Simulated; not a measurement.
Level of theory: DFT PBE, scalar-relativistic, plane waves, PAW. Settings: cutoff 420 eV, Γ-centred meshes spaced at most about 0.3 Å⁻¹, and about 0.25 Å⁻¹ or finer for metals (2π included), Gaussian smearing. Collinear spin in cells that started with moments and kept them past the coarse steps, no spin elsewhere.

These are static total energies at zero pressure.

Compare these two cells of VN, each relaxed at this level.

A. (site moments under 0.1 μB)

```yaml
crystal:
  lattice:
    - [0.00000, 2.05834, 2.05834]
    - [2.05834, 0.00000, 2.05834]
    - [2.05834, 2.05834, 0.00000]
  atoms:
    - { symbol: V, position: [0.00000, 0.00000, 0.00000] }
    - { symbol: N, position: [0.50000, 0.50000, 0.50000] }
```

B. (site moments V 0.6 μB)

```yaml
crystal:
  lattice:
    - [0.00000, 2.22113, 2.22113]
    - [2.22113, 0.00000, 2.22113]
    - [2.22113, 2.22113, 0.00000]
  atoms:
    - { symbol: V, position: [0.50000, 0.50000, 0.50000] }
    - { symbol: N, position: [0.25000, 0.25000, 0.25000] }
```

Question: Which is lower in energy, and by how much?

Answer: A is lower, by 128 meV/atom. A has the rock salt type, space group Fm-3m (No. 225), 8.7 Å³/atom and no gap on its mesh; B has the zinc blende type, space group F-43m (No. 216), 11.0 Å³/atom and no gap. Counting N atoms around V (those within 1.25 times the shortest such distance or 1.15 times the sum of covalent radii), A has V 6 and B has V 4. Their magnetic states differ too. The denser one is the lower, and pressure would at first widen the difference. Origin: A is a cell as deposited in COD, relaxed; B was invented. A third cell relaxed alike, in P-6m2 (a Materials Project cell), lies 196 meV/atom below the lower of the two.

The magnetic state reached may not be the lowest. Cells relaxed within their symmetry can be saddle points. Some types were kept out of the candidates beforehand, so the set may lack a known form.

Rock salt is favoured over zinc blende probably because octahedral coordination gives vanadium more N 2p–V 3d bonding contacts, which outweighs the shorter individual bonds of the tetrahedral cell. The open zinc blende lattice also moves the vanadium atoms apart, weakening direct d–d overlap. The resulting narrower d bands would suit the moment of 0.6 μB found there.

Coordination is not the whole story, since the P-6m2 cell lies a further 196 meV/atom down. If this is the tungsten carbide type, its metal is also six-coordinate, but in a trigonal prism. VN has the same valence electron count as tungsten carbide, for which that structure places the Fermi level near a pseudogap, whereas cubic VN keeps partly filled, t2g-derived metallic bands.

This order disagrees with experiment, where VN is familiar as a rock salt phase. The likely cause is that static energies of an ideal stoichiometric crystal omit the vibrational entropy and nitrogen vacancies that help stabilise the cubic nitride. The preference for A over B therefore doesn't make A the ground state.

Run times: 3 of the runs behind this (PBE cell relaxation; inputs of 2 atoms) needed 97 s to 2.7 min of wall time each, on one thread of Intel Xeon Platinum 8259CL (Skylake/Cascade Lake). Launch command: `dft run input.yaml --threads 1 --pin off --max-ram 2560MiB --backend cpu --events-out ev --progress --plain --runs-dir out`. The hosts were shared, and the program was a development build.
